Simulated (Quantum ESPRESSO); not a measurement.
Crystal: YSb.

```
CELL_PARAMETERS angstrom
0.00000 3.09500 3.09500
3.09500 0.00000 3.09500
3.09500 3.09500 0.00000
ATOMIC_POSITIONS crystal
Sb 0.00000 0.00000 0.00000
Y 0.50000 0.50000 0.50000
```

| Item | Value |
| --- | --- |
| Program | Quantum ESPRESSO 7.5 |
| Task | single point |
| Functional | PBEsol |
| Potentials or basis | GBRV 1.5 PBEsol |
| Cutoff | 612 eV |
| Density cutoff | 4898 eV |
| k mesh | 8 × 8 × 8 |
| Occupations | fermi-dirac, width 0.05 eV |
| Spin | no spin polarisation |

On this cell: pressure -2.3 GPa; largest force zero by symmetry; band gap on the k mesh none (metal or under the smearing width).

The same run follows on a disturbed copy (atoms moved at random, drawn with an rms of 0.05 Å):

```xyz
2
Lattice="0.0000 3.0950 3.0950 3.0950 0.0000 3.0950 3.0950 3.0950 0.0000" Properties=species:S:1:pos:R:3 pbc="T T T"
Sb   -0.0120   -0.0317   -0.0139
Y     3.1094    3.1254    3.1052
```

**Question.** What changes?

**Answer.** The energy (extrapolated to zero smearing) moves by +6.1 meV/atom; pressure -2.2 GPa; largest force 0.338 eV/Å; band gap on the k mesh none (metal or under the smearing width).

Forces in eV/Å, atoms in the order of the input:
```
Sb   0.123  0.294  0.113
Y   -0.123 -0.294 -0.113
```

Stress tensor (GPa, compression positive):
```
-2.26 -0.05 -0.02
-0.05 -2.03 -0.04
-0.02 -0.04 -2.27
```

Of two timed runs behind this (PBEsol single point; inputs of 2 atoms), the shorter took 18 s of wall time and the longer 95 s, on 2 MPI ranks of Arm Neoverse V1 or Arm Neoverse V2. Launch command of the longer: `OMP_NUM_THREADS=1 mpirun -n 2 pw.x -nk 2 -in pw.in > pw.out`. The hosts were shared with other jobs.
